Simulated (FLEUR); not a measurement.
# NiO2 under changes of volume

One of the cells (10.443 Å³/atom); the others are scaled copies at fixed shape and fractional positions:

```
CELL_PARAMETERS angstrom
2.79878 0.00000 0.00000
-1.39939 2.42382 0.00000
0.00000 0.00000 4.61827
ATOMIC_POSITIONS crystal
Ni 0.00000 0.00000 0.50000
O 0.33333 0.66667 0.29396
O 0.66667 0.33333 0.70604
```

The cell comes from a database or a generator and needn't be the stable form of this composition.

```yaml
Program: FLEUR MaX-R8.1 (later development tree)
Functional: LDA (von Barth-Hedin)
Potentials_or_basis: all-electron
Basis: FLAPW
Kmax: 5.07 1/bohr
k_mesh: 9 × 9 × 5
Occupations: fermi-dirac, width 0.02 eV
Spin: collinear spin, ferromagnetic start
Starting_moments: "[1.0, 0.0, 0.0] μB"
Hubbard_terms: Ni d U = 5 eV, J = 0.5 eV
```

```tsv
volume (Å³/atom)	energy over the lowest point (meV/atom)	gap on the mesh (eV)
9.816	0.00	1.67
10.025	3.02	1.62
10.443	25.36	1.51
10.861	66.05	1.42
11.070	?	?
```

Question: What does the run at 11.070 Å³/atom give?

Answer: Energy over the lowest point 91.93 meV/atom; gap on the mesh 1.38 eV.

Worked out: A Birch-Murnaghan fit of order 2 (a polynomial in V^(-2/3)) to the other rows has its minimum at 9.82 Å³/atom with B0 = V·E''(V) = 226 GPa at fixed shape and positions, which overstates the stiffness. It gives 92.14 meV/atom at 11.070 Å³/atom, against the run's 91.93. A straight line through the other rows of the gap, of slope -2.5 eV per unit of ln V, extrapolates to 1.37 eV, against the run's 1.38.

Energies are extrapolated to zero smearing.

Caveats: the plane-wave cutoff is short for the semicore states, which can make moduli rough; an odd mesh through Γ misses points on the zone boundary, where band edges often lie.

Time and hardware: 5 timed runs behind this (BH+U equation of state; inputs of 3 atoms) took 2.7 to 3.9 min of wall time each (median 3.3 min), on one thread of Arm Neoverse V1. Launch command: `inpgen -f crystal.txt -profile fastHighL; fleur_MPI`. The hosts were shared, so the times are rough.
